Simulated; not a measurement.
PtS:

```
CELL_PARAMETERS angstrom
3.49446 0.00000 0.00000
0.00000 3.49446 0.00000
0.00000 0.00000 6.11629
ATOMIC_POSITIONS crystal
Pt 0.00000 0.50000 0.00000
Pt 0.50000 0.00000 0.50000
S 0.00000 0.00000 0.25000
S 0.00000 0.00000 0.75000
```

The cell comes from a database or a generator and needn't be the stable form of this composition.

Program: an electronic-structure code. Alike in all runs: potentials or basis built-in PAW; cell as given; cutoff (eV) 420. Hardware: 2 threads of Intel(R) Xeon(R) Processor @ 2.50GHz (Skylake/Cascade Lake), on a shared host.

Problem. Order these runs on this cell by their wall time, lowest first.
A. task band structure; level LDA; spin SOC, no magnetisation; k mesh 6 × 6 × 4; smearing fermi-dirac 0.05 eV; points for each segment of the path 14
B. task band structure; level PBE; spin off; k mesh 8 × 8 × 5; smearing fermi-dirac 0.05 eV; points for each segment of the path 14
C. task single point; level PBE; spin off; k mesh 8 × 8 × 5; smearing gaussian 0.03 eV

Solution. C (4.2 s), B (10 s), A (93 s).
